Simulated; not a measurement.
# AlP: under pressure

This session takes AlP and sets out to put it under pressure.

The COD entry's cell or inner coordinates are ideal or old and differ from later refinements, so a difference from it is no clean test against experiment.

Method: DFT PBE, scalar-relativistic, plane waves, PAW.

1 further run of the same task is left out (set aside as unsound or not needed).

**1. The structure to begin with**

The structure is cubic, space group F-43m (No. 216). The conventional cell has a = 5.508 Å, b = 5.508 Å, c = 5.508 Å, α = 90.00°, β = 90.00°, γ = 90.00°. Al (site symmetry -43m) is surrounded by 4 P at 2.38 Å. P (site symmetry -43m) has 4 Al at 2.38 Å as nearest neighbours.

Coordinates:

```
Al P
1.0
     0.00000    2.75389    2.75389
     2.75389    0.00000    2.75389
     2.75389    2.75389    0.00000
Al P
1 1
Cartesian
  0.0000 0.0000 0.0000
  4.1308 4.1308 4.1308
```

This cell was relaxed beforehand with the same method: volume 20.89 Å³/atom, gap on the mesh 1.63 eV.

**2. The cell under 30 GPa**

At a set pressure the run lowers the enthalpy E + PV, so the energy alone may rise along the way.

input.yaml

```yaml
crystal:
  lattice:
    - [0.0, 2.7538855109, 2.7538855109]
    - [2.7538855109, 0.0, 2.7538855109]
    - [2.7538855109, 2.7538855109, 0.0]
  atoms:
    - { symbol: Al, position: [0.0, 0.0, 0.0] }
    - { symbol: P, position: [0.75, 0.75, 0.75] }
basis:
  ecutwfc: 420
kpoints:
  mp_grid: { grid: [8, 8, 8] }
hamiltonian:
  xc: pbe
scf:
  occupations: { method: fixed }
output:
  forces: true
  stress: true
  eigenvalues: true
relax:
  adjacent_minimum: "off"
  f_tol: 0.001
  max_steps: 60
  cell: { stress_tol: 0.02, p_target: 30.0 }
```

Started as:

```
> dft run input.yaml --threads 1 --pin off --max-ram 3072MiB --backend cpu --events-out ev --progress --plain --runs-dir out
```

Output:

```text
Warning: RAYON_NUM_THREADS=1 ignored (pool sized by the plan → 1); use --threads N
Engine: dft, x86_64-unknown-linux-gnu
Pseudopotentials: kind: paw
Pseudopotential: Al, paw, valence charge 3, recommended cutoff 420 eV (normal), Al.paw
Pseudopotential: P, paw, valence charge 5, recommended cutoff 420 eV (normal), P.paw
Functional definition: PBE
  parameter kappa = 0.804
  parameter beta = 0.06672455060314922
  exchange = pbe_x(kappa = kappa, mu = beta*pi^2/3)
  correlation = pbe_c(beta = beta)
Crystal: 2 atoms, lattice volume = 41.770 Å³
Basis set: ecut = 420 eV, 869 PW (Γ), exchange–correlation on 54×54×54 points (8 copies of the dense FFT grid, shifted against one another)
Bands: 8, of which v1, the nominal top of the filled ones, is band 4 counted from 1 (3 counted from 0)
Symmetry: 24 space group operations
Space group: F-43m (ITA 216), of the structure as read, at distance tolerance 3.5e-5 Å
k-points: 29 of 512 (time reversal used)
Non-local potential: Al, projectors of the file, l = 0: 2, l = 1: 2, l = 2: 1
Non-local potential: P, projectors of the file, l = 0: 2, l = 1: 2, l = 2: 2
PAW form: soft (Blöchl's): semilocal exchange-correlation on the pseudo side does not see the compensation charge
PAW one-centre angular grid: Al, 110 points (default); XC on 64 Gauss nodes
PAW one-centre angular grid: P, 110 points (default); XC on 64 Gauss nodes
Initial density: superposition of atomic densities (neutral atoms: chi_scale 0, normalization atom), corrected by the library's trained network
Initial wavefunctions: pseudopotential atomic-orbital guess
Functional: x = pbe(κ = 0.804, μ = 0.2195149727645171), c = pbe(β = 0.06672455060314922)
SCF iter   1: F=—  HF=-1294.443588 eV  |F-HF|=—  |Δ(HF+E_count)|=         —  Δρ=1.33e-3  dr2=1.27e-3  ethr=1.77e-3  ⟨swp⟩=5.5  Hψ=1702  notcnv=0  defer=51
preconditioner: auto → none  [insulator: Δε(μ)=1.615 eV  Ē_g=9.844 eV  n_scr=8 (ndim 8)  ℏωp=16.3 eV  f_vac=0.000  ε∞_Penn≈3.7]
SCF iter   2: F=—  HF=-1294.443234 eV  |F-HF|=—  |Δ(HF+E_count)|=   3.54e-4  Δρ=4.00e-4  dr2=5.59e-5  ethr=1.59e-5  ⟨swp⟩=2.7  Hψ=630  notcnv=0  defer=54
SCF iter   3: F=—  HF=-1294.443290 eV  |F-HF|=—  |Δ(HF+E_count)|=   5.60e-5  Δρ=1.72e-4  dr2=8.51e-6  ethr=6.99e-7  ⟨swp⟩=2.0  Hψ=322  notcnv=0  defer=52
SCF iter   4: F=—  HF=-1294.443302 eV  |F-HF|=—  |Δ(HF+E_count)|=   1.17e-5  Δρ=2.07e-5  dr2=3.03e-7  ethr=1.06e-7  ⟨swp⟩=2.6  Hψ=355  notcnv=0  defer=53
iter 5 did not close the SCF: its close was put off for the readings that it lacked (scf_convergence_deferred on its scf_iter line)
SCF iter   5: F=-1294.443302 eV  HF=-1294.443302 eV  |F-HF|=8.01e-9  |Δ(HF+E_count)|=   9.86e-8  Δρ=5.07e-6  dr2=1.51e-8  ethr=3.78e-9  ⟨swp⟩=2.2  Hψ=348  notcnv=0  defer=53
SCF iter   6: F=-1294.443302 eV  HF=-1294.443302 eV  |F-HF|=5.48e-10  |Δ(HF+E_count)|=   1.62e-9  Δρ=1.09e-6  dr2=7.37e-10  ethr=1.89e-10  ⟨swp⟩=7.5  Hψ=1870  notcnv=0
SCF 1 converged in 6 iterations: F = -1294.443302 eV  dr2 = 7.37e-10
relax step   1: F+E_penalty+E_count = -1294.44330166 eV  Δ(F+E_penalty+E_count) = +0.000e0 eV  max|allowed force component| = 1.573e-16 eV/Å  Δτ_max = 0.0000 Å  P = +0.000 GPa  Ω = 41.770 Å³  (6 SCF iters, dr2 threshold 1.00e-7 eV, accepted)
Crystal: 2 atoms, lattice volume = 35.954 Å³
Basis set: ecut = 420 eV, 725 PW (Γ), exchange–correlation on 54×54×54 points (8 copies of the dense FFT grid, shifted against one another)
Initial density: handed on by an earlier stage of this run
Initial wavefunctions: those handed on with the density
iter 1 solved again at ethr=5.29e-4 eV; its pass at ethr=3.10e-3 eV (dr2=4.23e-2 eV) is discarded
SCF iter   1: F=—  HF=-1294.190269 eV  |F-HF|=—  |Δ(HF+E_count)|=         —  Δρ=8.73e-3  dr2=4.23e-2  ethr=5.29e-4  ⟨swp⟩=1.2  Hψ=2000  notcnv=0  defer=30
preconditioner: auto → none  [insulator: Δε(μ)=1.417 eV  Ē_g=10.624 eV  n_scr=8 (ndim 8)  ℏωp=17.5 eV  f_vac=0.000  ε∞_Penn≈3.7]
SCF iter   2: F=—  HF=-1294.175234 eV  |F-HF|=—  |Δ(HF+E_count)|=   1.50e-2  Δρ=2.99e-3  dr2=3.36e-3  ethr=5.29e-4  ⟨swp⟩=3.0  Hψ=411  notcnv=0  defer=51
SCF iter   3: F=—  HF=-1294.174247 eV  |F-HF|=—  |Δ(HF+E_count)|=   9.87e-4  Δρ=7.49e-4  dr2=2.16e-4  ethr=4.20e-5  ⟨swp⟩=3.1  Hψ=412  notcnv=0  defer=56
SCF iter   4: F=—  HF=-1294.174254 eV  |F-HF|=—  |Δ(HF+E_count)|=   7.29e-6  Δρ=1.67e-4  dr2=6.61e-6  ethr=2.71e-6  ⟨swp⟩=3.0  Hψ=413  notcnv=0  defer=52
SCF iter   5: F=—  HF=-1294.174296 eV  |F-HF|=—  |Δ(HF+E_count)|=   4.21e-5  Δρ=1.12e-5  dr2=3.05e-8  ethr=2.50e-9  ⟨swp⟩=8.0  Hψ=1882  notcnv=0
SCF iter   6: F=-1294.174296 eV  HF=-1294.174296 eV  |F-HF|=1.59e-11  |Δ(HF+E_count)|=   5.44e-8  Δρ=1.20e-6  dr2=6.92e-10  ethr=3.81e-10  ⟨swp⟩=2.4  Hψ=858  notcnv=0
SCF 2 converged in 6 iterations: F = -1294.174296 eV  dr2 = 6.92e-10
relax step   2: F+E_penalty+E_count = -1294.17429608 eV  Δ(F+E_penalty+E_count) = +2.690e-1 eV  max|allowed force component| = 9.714e-17 eV/Å  Δτ_max = 0.0000 Å  P = +16.885 GPa  Ω = 35.954 Å³  energy of the carried Pulay correction = +1.161e-3 eV  (6 SCF iters, dr2 threshold 2.00e-7 eV, accepted)
Crystal: 2 atoms, lattice volume = 32.456 Å³
Basis set: ecut = 420 eV, 609 PW (Γ), exchange–correlation on 54×54×54 points (8 copies of the dense FFT grid, shifted against one another)
iter 1 solved again at ethr=2.75e-4 eV; its pass at ethr=3.10e-3 eV (dr2=2.20e-2 eV) is discarded
SCF iter   1: F=—  HF=-1293.634454 eV  |F-HF|=—  |Δ(HF+E_count)|=         —  Δρ=6.87e-3  dr2=2.25e-2  ethr=2.75e-4  ⟨swp⟩=1.7  Hψ=1931  notcnv=0  defer=41
preconditioner: auto → none  [insulator: Δε(μ)=1.116 eV  Ē_g=11.112 eV  n_scr=8 (ndim 8)  ℏωp=18.4 eV  f_vac=0.000  ε∞_Penn≈3.8]
SCF iter   2: F=—  HF=-1293.625899 eV  |F-HF|=—  |Δ(HF+E_count)|=   8.55e-3  Δρ=2.28e-3  dr2=1.70e-3  ethr=2.75e-4  ⟨swp⟩=3.0  Hψ=413  notcnv=0  defer=49
SCF iter   3: F=—  HF=-1293.625293 eV  |F-HF|=—  |Δ(HF+E_count)|=   6.06e-4  Δρ=5.52e-4  dr2=8.86e-5  ethr=2.12e-5  ⟨swp⟩=3.2  Hψ=417  notcnv=0  defer=54
SCF iter   4: F=—  HF=-1293.625336 eV  |F-HF|=—  |Δ(HF+E_count)|=   4.25e-5  Δρ=1.11e-4  dr2=2.48e-6  ethr=1.11e-6  ⟨swp⟩=2.2  Hψ=356  notcnv=0  defer=47
SCF iter   5: F=-1293.625338 eV  HF=-1293.625338 eV  |F-HF|=2.55e-8  |Δ(HF+E_count)|=   2.11e-6  Δρ=8.79e-6  dr2=1.67e-8  ethr=2.50e-9  ⟨swp⟩=9.5  Hψ=1801  notcnv=0
SCF 3 converged in 5 iterations: F = -1293.625338 eV  dr2 = 1.67e-8
relax step   3: F+E_penalty+E_count = -1293.62533785 eV  Δ(F+E_penalty+E_count) = +5.490e-1 eV  max|allowed force component| = 5.320e-17 eV/Å  Δτ_max = 0.0000 Å  P = +34.799 GPa  Ω = 32.456 Å³  energy of the carried Pulay correction = +1.947e-3 eV  (5 SCF iters, dr2 threshold 2.00e-7 eV, accepted)
Crystal: 2 atoms, lattice volume = 33.325 Å³
Basis set: ecut = 420 eV, 645 PW (Γ), exchange–correlation on 54×54×54 points (8 copies of the dense FFT grid, shifted against one another)
iter 1 solved again at ethr=2.07e-5 eV; its pass at ethr=3.10e-3 eV (dr2=1.66e-3 eV) is discarded
SCF iter   1: F=—  HF=-1293.799939 eV  |F-HF|=—  |Δ(HF+E_count)|=         —  Δρ=1.84e-3  dr2=1.68e-3  ethr=2.07e-5  ⟨swp⟩=3.1  Hψ=1851  notcnv=0  defer=50
preconditioner: auto → none  [insulator: Δε(μ)=1.087 eV  Ē_g=10.945 eV  n_scr=8 (ndim 8)  ℏωp=18.2 eV  f_vac=0.000  ε∞_Penn≈3.8]
SCF iter   2: F=—  HF=-1293.799351 eV  |F-HF|=—  |Δ(HF+E_count)|=   5.87e-4  Δρ=6.19e-4  dr2=1.30e-4  ethr=2.07e-5  ⟨swp⟩=3.0  Hψ=411  notcnv=0  defer=52
SCF iter   3: F=—  HF=-1293.799356 eV  |F-HF|=—  |Δ(HF+E_count)|=   4.84e-6  Δρ=1.55e-4  dr2=7.30e-6  ethr=1.63e-6  ⟨swp⟩=2.7  Hψ=378  notcnv=0  defer=52
SCF iter   4: F=-1293.799357 eV  HF=-1293.799357 eV  |F-HF|=1.59e-7  |Δ(HF+E_count)|=   8.96e-7  Δρ=3.03e-5  dr2=1.92e-7  ethr=2.50e-9  ⟨swp⟩=8.4  Hψ=1926  notcnv=0
SCF 4 converged in 4 iterations: F = -1293.799357 eV  dr2 = 1.92e-7
relax step   4: F+E_penalty+E_count = -1293.79935729 eV  Δ(F+E_penalty+E_count) = -1.740e-1 eV  max|allowed force component| = 3.932e-17 eV/Å  Δτ_max = 0.0000 Å  P = +29.579 GPa  Ω = 33.325 Å³  energy of the carried Pulay correction = +1.745e-3 eV  (4 SCF iters, dr2 threshold 2.00e-7 eV, accepted)
Crystal: 2 atoms, lattice volume = 33.252 Å³
iter 1 solved again at ethr=1.39e-7 eV; its pass at ethr=3.10e-3 eV (dr2=1.11e-5 eV) is discarded
SCF iter   1: F=—  HF=-1293.785706 eV  |F-HF|=—  |Δ(HF+E_count)|=         —  Δρ=1.54e-4  dr2=1.14e-5  ethr=1.39e-7  ⟨swp⟩=2.3  Hψ=1715  notcnv=0  defer=13
preconditioner: auto → none  [insulator: Δε(μ)=1.103 eV  Ē_g=10.965 eV  n_scr=8 (ndim 8)  ℏωp=18.2 eV  f_vac=0.000  ε∞_Penn≈3.8]
SCF iter   2: F=—  HF=-1293.785743 eV  |F-HF|=—  |Δ(HF+E_count)|=   3.67e-5  Δρ=4.60e-5  dr2=7.25e-7  ethr=1.39e-7  ⟨swp⟩=2.1  Hψ=350  notcnv=0  defer=13
SCF iter   3: F=-1293.785742 eV  HF=-1293.785742 eV  |F-HF|=1.58e-8  |Δ(HF+E_count)|=   3.88e-7  Δρ=9.89e-6  dr2=2.81e-8  ethr=2.50e-9  ⟨swp⟩=8.0  Hψ=1652  notcnv=0
SCF 5 converged in 3 iterations: F = -1293.785742 eV  dr2 = 2.81e-8
relax step   5: F+E_penalty+E_count = -1293.78574217 eV  Δ(F+E_penalty+E_count) = +1.362e-2 eV  max|allowed force component| = 4.395e-17 eV/Å  Δτ_max = 0.0000 Å  P = +29.998 GPa  Ω = 33.252 Å³  energy of the carried Pulay correction = +1.762e-3 eV  (3 SCF iters, dr2 threshold 2.00e-7 eV, accepted)
Basis set: ecut = 420 eV, 645 PW (Γ), exchange–correlation on 50×50×50 points (8 copies of the dense FFT grid, shifted against one another)
Initial wavefunctions: pseudopotential atomic-orbital guess (no wavefunctions were taken with the density)
iter 1 solved again at ethr=1.65e-7 eV; its pass at ethr=3.10e-3 eV (dr2=1.32e-5 eV) is discarded
SCF iter   1: F=—  HF=-1293.785145 eV  |F-HF|=—  |Δ(HF+E_count)|=         —  Δρ=8.25e-5  dr2=2.59e-7  ethr=1.65e-7  ⟨swp⟩=3.2  Hψ=2427  notcnv=0  defer=56
preconditioner: auto → none  [insulator: Δε(μ)=1.101 eV  Ē_g=10.964 eV  n_scr=8 (ndim 8)  ℏωp=18.2 eV  f_vac=0.000  ε∞_Penn≈3.8]
SCF iter   2: F=—  HF=-1293.785071 eV  |F-HF|=—  |Δ(HF+E_count)|=   7.45e-5  Δρ=4.28e-5  dr2=6.55e-8  ethr=3.24e-9  ⟨swp⟩=2.0  Hψ=348  notcnv=0  defer=50
SCF iter   3: F=—  HF=-1293.785072 eV  |F-HF|=—  |Δ(HF+E_count)|=   7.67e-7  Δρ=7.77e-6  dr2=4.36e-9  ethr=8.19e-10  ⟨swp⟩=2.0  Hψ=348  notcnv=0  defer=50
SCF iter   4: F=—  HF=-1293.785072 eV  |F-HF|=—  |Δ(HF+E_count)|=   2.55e-8  Δρ=4.36e-7  dr2=4.53e-11  ethr=5.45e-11  ⟨swp⟩=2.0  Hψ=350  notcnv=0  defer=50
SCF iter   5: F=-1293.785072 eV  HF=-1293.785072 eV  |F-HF|=2.73e-12  |Δ(HF+E_count)|=  3.34e-11  Δρ=7.23e-8  dr2=6.85e-13  ethr=1.00e-12  ⟨swp⟩=11.4  Hψ=1873  notcnv=0
SCF 6 converged in 5 iterations: F = -1293.785072 eV  dr2 = 6.85e-13
relax step   6: F+E_penalty+E_count = -1293.78507154 eV  Δ(F+E_penalty+E_count) = +6.706e-4 eV  max|allowed force component| = 4.857e-17 eV/Å  Δτ_max = 0.0000 Å  P = +29.967 GPa  Ω = 33.252 Å³  stress off target by 3.25e-2 GPa  SCF on the basis re-selected at this cell (its energy is not comparable with the rows above)  (5 SCF iters)
basis re-selected at this cell: Δ(F+E_penalty+E_count) = +6.706e-4 eV, ΔP = -0.030 GPa vs the last step (what re-selecting the basis moved, of the pressure what is left beyond the Pulay correction that the steps carried, after the strain that the cell walked since its last selection, with what the two solves' SCF thresholds leave and, on support functions, any second-order correction that the steps lacked; it is no measure of the basis error at this ecutwfc). The dense FFT grid was sized anew with the basis: this SCF ran on 25×25×25 points, the steps before it on 27×27×27, so part of this shift can come from that change (see relax.cell in the input reference). This SCF's stress stands 3.25e-2 GPa from its target on what of the cell is left free (relax.cell.stress_tol is 2.00e-2 GPa) and its largest allowed force component is 4.86e-17 eV/Å (relax.f_tol is 1.00e-3 eV/Å): not within both, so this SCF does not close the relaxation
Crystal: 2 atoms, lattice volume = 33.246 Å³
iter 1 solved again at ethr=9.35e-10 eV; its pass at ethr=3.10e-3 eV (dr2=7.48e-8 eV) is discarded
SCF iter   1: F=—  HF=-1293.784087 eV  |F-HF|=—  |Δ(HF+E_count)|=         —  Δρ=1.28e-5  dr2=7.72e-8  ethr=9.35e-10  ⟨swp⟩=2.2  Hψ=1702  notcnv=0
preconditioner: auto → none  [insulator: Δε(μ)=1.101 eV  Ē_g=10.965 eV  n_scr=8 (ndim 8)  ℏωp=18.2 eV  f_vac=0.000  ε∞_Penn≈3.8]
SCF iter   2: F=—  HF=-1293.784011 eV  |F-HF|=—  |Δ(HF+E_count)|=   7.59e-5  Δρ=3.63e-6  dr2=4.60e-9  ethr=9.35e-10  ⟨swp⟩=2.0  Hψ=348  notcnv=0
SCF iter   3: F=-1293.784011 eV  HF=-1293.784011 eV  |F-HF|=3.32e-11  |Δ(HF+E_count)|=   1.69e-9  Δρ=1.11e-6  dr2=4.12e-10  ethr=3.30e-11  ⟨swp⟩=6.2  Hψ=1381  notcnv=0
SCF 7 converged in 3 iterations: F = -1293.784011 eV  dr2 = 4.12e-10
relax step   7: F+E_penalty+E_count = -1293.78401097 eV  Δ(F+E_penalty+E_count) = +1.061e-3 eV  max|allowed force component| = 2.544e-17 eV/Å  Δτ_max = 0.0000 Å  P = +30.000 GPa  Ω = 33.246 Å³  energy of the carried Pulay correction = +1.571e-6 eV  (3 SCF iters, dr2 threshold 2.64e-9 eV, accepted)
iter 1 solved again at ethr=1.55e-7 eV; its pass at ethr=3.10e-3 eV (dr2=1.24e-5 eV) is discarded
SCF iter   1: F=—  HF=-1293.784085 eV  |F-HF|=—  |Δ(HF+E_count)|=         —  Δρ=2.53e-6  dr2=1.95e-9  ethr=1.55e-7  ⟨swp⟩=3.3  Hψ=2431  notcnv=0  defer=54
eigensolver tolerance schedule: the retry pair's looser diagonalisation over-reported the residual by 6353.39 of it (diagonalisation noise at 0.46 of the residual, at the tolerance the schedule requests for it); recorded, not acted on — ethr = c·dr2/N_el stays at c = 1.0e-1
SCF iter   2: F=—  HF=-1293.784009 eV  |F-HF|=—  |Δ(HF+E_count)|=   7.58e-5  Δρ=1.42e-6  dr2=6.68e-10  ethr=2.43e-11  ⟨swp⟩=3.6  Hψ=470  notcnv=0  defer=51
SCF iter   3: F=—  HF=-1293.784009 eV  |F-HF|=—  |Δ(HF+E_count)|=  1.72e-10  Δρ=7.82e-7  dr2=1.35e-10  ethr=8.35e-12  ⟨swp⟩=2.0  Hψ=336  notcnv=0  defer=51
SCF iter   4: F=—  HF=-1293.784009 eV  |F-HF|=—  |Δ(HF+E_count)|=  2.84e-11  Δρ=2.85e-7  dr2=3.19e-11  ethr=1.69e-12  ⟨swp⟩=2.0  Hψ=346  notcnv=0  defer=51
SCF iter   5: F=—  HF=-1293.784009 eV  |F-HF|=—  |Δ(HF+E_count)|=  7.73e-12  Δρ=1.43e-7  dr2=5.99e-12  ethr=1.00e-12  ⟨swp⟩=1.0  Hψ=233  notcnv=0  defer=51
SCF iter   6: F=-1293.784009 eV  HF=-1293.784009 eV  |F-HF|=2.27e-13  |Δ(HF+E_count)|=  9.09e-13  Δρ=6.51e-8  dr2=9.85e-13  ethr=1.00e-12  ⟨swp⟩=10.1  Hψ=1754  notcnv=0
SCF 8 converged in 6 iterations: F = -1293.784009 eV  dr2 = 9.85e-13
relax step   8: F+E_penalty+E_count = -1293.78400904 eV  Δ(F+E_penalty+E_count) = +1.933e-6 eV  max|allowed force component| = 3.932e-17 eV/Å  Δτ_max = 0.0000 Å  P = +30.000 GPa  Ω = 33.246 Å³  stress off target by 8.36e-5 GPa  SCF on the basis re-selected at this cell (its energy is not comparable with the rows above)  (6 SCF iters)
basis re-selected at this cell: Δ(F+E_penalty+E_count) = +1.933e-6 eV, ΔP = -0.000 GPa vs the last step (what re-selecting the basis moved, of the pressure what is left beyond the Pulay correction that the steps carried, after the strain that the cell walked since its last selection, with what the two solves' SCF thresholds leave and, on support functions, any second-order correction that the steps lacked; it is no measure of the basis error at this ecutwfc). This SCF's stress stands 8.36e-5 GPa from its target on what of the cell is left free (relax.cell.stress_tol is 2.00e-2 GPa) and its largest allowed force component is 3.93e-17 eV/Å (relax.f_tol is 1.00e-3 eV/Å): within both
SCF converged after 6 iterations
Free energy (F): -1293.784009 eV
Harris-Foulkes:  -1293.784009 eV  (|F-HF|=2.27e-13)
Internal energy: -1293.784009 eV  (E = F + TS)
E sigma→0 (E₀):  -1293.784009 eV
Fermi energy:    7.189065 eV
--- Per-component energies (eV) ---
  E_band       = 17.719497
  E_kinetic    = 101.228050
  E_local      = -67.281035  (includes V_loc(G=0)·N_el)
  E_nonlocal   = 47.065623
  E_hartree    = 21.334043
  E_xc         = -104.482173
  E_vxc        = -93.842115  (∫ρ·V_xc dr)
  E_paw        = -1037.828925  (= ΣΔE_a)
  E_vpaw       = -12.119107  (= ΣTr[D̂ρ^β])
  E_aug_tail   = -0.000000  (compensation charges beyond the density's cutoff)
  E_ewald      = -253.819592
  E_smearing   = -0.000000  (= −TS)
  E_closure    = 0.000000  (closes the sum)
  Σ components = -1293.784009   (vs F -1293.784009, Δ=0.00e0)
--- Forces (eV/Å), atoms counted from 1 ---
  atom   1  Al    -0.00000000     0.00000000    -0.00000000
  atom   2  P      0.00000000     0.00000000    -0.00000000
  max |Σ_I F_I| component: 1.97e-17 eV/Å
--- Stress (GPa, compression-positive) ---
       30.000084      -0.000000      -0.000000
       -0.000000      30.000084       0.000000
       -0.000000       0.000000      30.000084
  P = ⅓ Tr σ = 30.0001 GPa (300.001 kbar)
--- Band table (eV; the first three rows and the last of 29) ---
  k-point 0: bands = ["-5.5961", "7.1891", "7.1891", "7.1891", "12.0146", "12.0146", "12.0146", "12.2835"]
  k-point 1: bands = ["-5.3818", "5.8664", "7.0123", "7.0123", "11.7895", "12.3542", "12.3542", "13.5172"]
  k-point 2: bands = ["-4.7685", "3.5990", "6.6709", "6.6709", "11.2768", "12.5946", "12.5946", "15.5129"]
  k-point 28: bands = ["-2.3908", "1.7197", "3.1833", "3.6468", "11.5054", "13.4288", "14.0699", "14.2019"]
--- Relaxed structure (6 steps of the walk, 6 accepted, 2 SCFs on fresh bases) ---
  F+E_penalty+E_count = -1293.78400904 eV   max|allowed force component| = 3.932e-17 eV/Å   (the final SCF, on the basis selected at the relaxed cell)
  cell:  # Å, volume = 33.2459 Å³
    - [-7.599012110402171e-34, 2.5521286559084584, 2.5521286559084584]
    - [2.5521286559084584, 9.647382658510368e-33, 2.5521286559084584]
    - [2.5521286559084584, 2.5521286559084584, 9.566573473816334e-33]
  atoms:
    - { symbol: Al, position: [1.4628071686587443e-33, -1.2413463224076196e-33, -1.7425471849759543e-33] }
    - { symbol: P, position: [0.7499999999999999, 0.7499999999999999, 0.7499999999999999] }
```

It took 34 s on 1 thread of Intel Xeon at 2.50GHz (Skylake/Cascade Lake), shared host; peak memory 0.31 GiB.

Step by step:

| step | E - E(step 1) (eV/cell) | largest force component (eV/Å) | pressure (GPa) | volume (Å³) |
| --- | --- | --- | --- | --- |
| 1 | 0.0000 | 0.0000 | 0.00 | 41.77 |
| 2 | 0.2690 | 0.0000 | 16.88 | 35.95 |
| 3 | 0.8180 | 0.0000 | 34.80 | 32.46 |
| 4 | 0.6439 | 0.0000 | 29.58 | 33.32 |
| 5 | 0.6576 | 0.0000 | 30.00 | 33.25 |
| 6 | 0.6582 | 0.0000 | 29.97 | 33.25 |
| 7 | 0.6593 | 0.0000 | 30.00 | 33.25 |
| 8 | 0.6593 | 0.0000 | 30.00 | 33.25 |

Step 1 is the start. Steps 6, 8 each repeat the geometry before them on a plane-wave basis chosen anew, so the energy can jump there without any move.

Lengths and angles in the start's conventional setting:

«Before» is this run's own start.

|  | before | after | change |
| --- | --- | --- | --- |
| a (Å) | 5.508 | 5.104 | -7.3 % |
| b (Å) | 5.508 | 5.104 | -7.3 % |
| c (Å) | 5.508 | 5.104 | -7.3 % |
| volume (Å³/atom) | 20.89 | 16.62 | -20.4 % |
| shortest distance (Å) | 2.385 | 2.210 | -7.3 % |
| space group (0.01 Å) | F-43m | F-43m | same |

Forces and stress were held to the start's 24 operations: a distortion of lower symmetry was not tested.

(Part 1 of 2 ends here.)
